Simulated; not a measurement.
## Levels of theory for Zr2N2S (P-3m1)

All numbers come from an electronic-structure code. (Simulation; no magnetic order is allowed.)

The cell is Zr2N2S (started from an entry of an open crystallographic database); cell and atoms were relaxed with r2SCAN. It is trigonal, P-3m1 (No. 164); conventional cell a = 3.618 Å, c = 6.439 Å, 14.60 Å³ an atom. Zr is surrounded by 4 N at 2.14–2.18 Å and 3 S at 2.83 Å; S is surrounded by 6 Zr at 2.83 Å; N is surrounded by 4 Zr at 2.14–2.18 Å.

Relaxed lattice by functional, symmetry kept:
```
functional   k mesh  a (Å)  c (Å)  volume (Å³/atom)
       PBE  12×12×4  3.627  6.450             14.69
    r2SCAN  12×12×4  3.618  6.439             14.60
    PBEsol  12×12×4  3.593  6.369             14.24
       LDA  12×12×4  3.570  6.323             13.96
```

On this one geometry the levels give:
```
  level   k mesh  gap (eV)      kind  edges  least direct gap (eV)
    LDA  12×12×4      0.52  indirect  Γ → K                   1.55
    PBE  12×12×4      0.60  indirect  Γ → K                   1.63
PBE+SOC  12×12×4      0.60  indirect  Γ → K                   1.63
 r2SCAN  12×12×4      0.89  indirect  Γ → K                   1.96
```
PBE, PBE+SOC: smearing of 0.02 eV; the others have fixed occupations.
Wave cutoffs: 420 eV, 500 eV (r2SCAN). Set aside, since their points miss a band edge that the other levels read or their mesh is too coarse: HSE06, DDH-PBE0, PBE0, r2SCAN0.

The r2SCAN gap is indirect, 0.89 eV (Γ to K), below the direct gap of 1.96 eV at K. Spin-orbit coupling changes the PBE gap by 0.00 eV, to 0.60 eV.

Spin-orbit coupling moves the least or the direct gap by up to 0.01 eV, so it can be left out where a tenth of an eV counts. Among these functionals the gap stays indirect.

On the PBEsol cell (a = 3.593 Å, c = 6.369 Å), with PBEsol: All optical modes at Γ are real, from 162 to 592 cm⁻¹ without the longitudinal term; this says nothing of other wave vectors. With the long-range field the highest mode reaches 682 cm⁻¹. The program warns that the force constants, and all that is formed from them, aren't settled on this k mesh. The clamped-ion dielectric constant comes out as 9.87 along x and y, 9.53 along z. With the ions relaxed, ε⁰ is 25.3 along x and y, 23.7 along z. Born charges, averaged over directions: Zr +5.18, S -2.67, N -3.84 e.

Only the levels marked +SOC include spin-orbit coupling.

Timing: 9 timed runs behind this took 4.2 to 99 s of wall time each (median 27 s), on 2 threads of AMD EPYC 7R13 (Zen 3), plus one NVIDIA H100 GPU for one of the runs. Of these: PBE band structure (5 atoms), 4.2 s on 2 threads; LDA single point (5 atoms), 5.6 s on 2 threads; PBE relaxation (5 atoms), 26 s on 2 threads; r2SCAN relaxation (5 atoms), 27 s on 2 threads; LDA relaxation (5 atoms), 38 s on 2 threads; PBEsol phonon run, 96 s on 2 threads. The times give a sense of scale, and aren't a controlled comparison. The hosts were shared, and the program was a development build.
